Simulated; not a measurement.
# GdTiSi

The computed numbers are results of PBE, scalar-relativistic (collinear spin) in a plane-wave PAW code at 420 eV, 8×8×4 k-mesh, Gaussian smearing of 0.05 eV; PAW files: the program's generated set soft_2.

```xyz
6
Lattice="4.0534 0.0000 0.0000 0.0000 4.0534 0.0000 0.0000 0.0000 7.6446" Properties=species:S:1:pos:R:3 pbc="T T T"
Gd    2.0267    0.0000    4.9818
Gd    0.0000    2.0267    2.6628
Ti    0.0000    0.0000    0.0000
Ti    2.0267    2.0267    0.0000
Si    2.0267    0.0000    1.7625
Si    0.0000    2.0267    5.8821
```

The chain of runs began from a cell as deposited in COD, expanded in volume.

Magnetic state: ferromagnetic, site spin moments Gd 7.15; Ti -0.36 μB.

The run above is the reference. The same cell was run again with other input settings; several of them aren't fit for production, so the rows show the settings' effect and aren't properties of the material.

| keys changed | outcome | ΔE (meV/atom) | P (GPa) | gap on the mesh (eV) | cell moment (μB) | largest force component (eV/Å) | SCF iterations | rough core-seconds | new warnings |
| --- | --- | --- | --- | --- | --- | --- | --- | --- | --- |
| none (reference) | converged | 0.0 | 0.0 | metal | 14.21 | 0.003 | – | – | – |
| basis.ecutwfc: 420 → "600 eV" | converged | -1.0 | 0.0 | metal | 14.21 | 0.003 | 16 | 110 | – |
| basis.ecutwfc: 420 → "25.7 Ry" | converged | 8.8 | 0.0 | metal | 14.20 | 0.005 | 14 | 50 | cutoff below recommended |
| scf.convergence.dr2_threshold: 1e-11; kpoints.mp_grid.shift: [0.5, 0.5, 0.5] | converged | 0.8 | 0.0 | metal | 14.21 | 0.012 | 19 | 30 | – |
| accuracy: "high"; basis.xc_grid: 1 | converged | 0.0 | 0.0 | metal | 14.21 | 0.003 | 19 | 80 | – |
| accuracy: "high" | converged | 0.0 | 0.0 | metal | 14.21 | 0.003 | 19 | 70 | – |

ΔE is the energy with the smearing extrapolated to zero. It is left out where the change alters the Hamiltonian or the spin treatment. The varied runs start from atomic densities (corrected by the program's trained start where that serves), with the default search for lower states unless a row changes it, while the reference went on from a saved state, so a magnet may end in another state whatever the setting.

Q: What happens with these changes: basis.ecutwfc: 420 → "400 eV"; scf.occupations.method: "gaussian" → "methfessel_paxton"; scf.occupations.width: 0.05 → 0.01?

A: outcome converged, ΔE (meV/atom) 0.3, P (GPa) 0.0, gap on the mesh (eV) metal, cell moment (μB) 14.18, largest force component (eV/Å) 0.020, SCF iterations 16, rough core-seconds 70, new warnings cutoff below recommended.

Q: What happens with these changes: hamiltonian.xc: "pbe" → "r2scan"?

A: outcome converged, P (GPa) 0.5, gap on the mesh (eV) metal, cell moment (μB) 13.46, largest force component (eV/Å) 0.271, SCF iterations 26, rough core-seconds 150, new warnings cutoff below recommended.

2 further runs (cut off, refused for memory, with changed atoms or starts, or in doubt) are left out.

Of the reference: Without a U the 4f levels of Gd lie too near the Fermi level, so their share of the states there, and what hangs on it, is overstated. No spin–orbit coupling, a notable omission for heavy elements. The run wasn't fully tested for a lower electronic state. Site moments are of spin, integrated over atomic spheres.

Hardware for the timed runs behind this: 4 threads of Intel Xeon Platinum 8375C (Ice Lake). The hosts were shared with other jobs. The program was a development build.
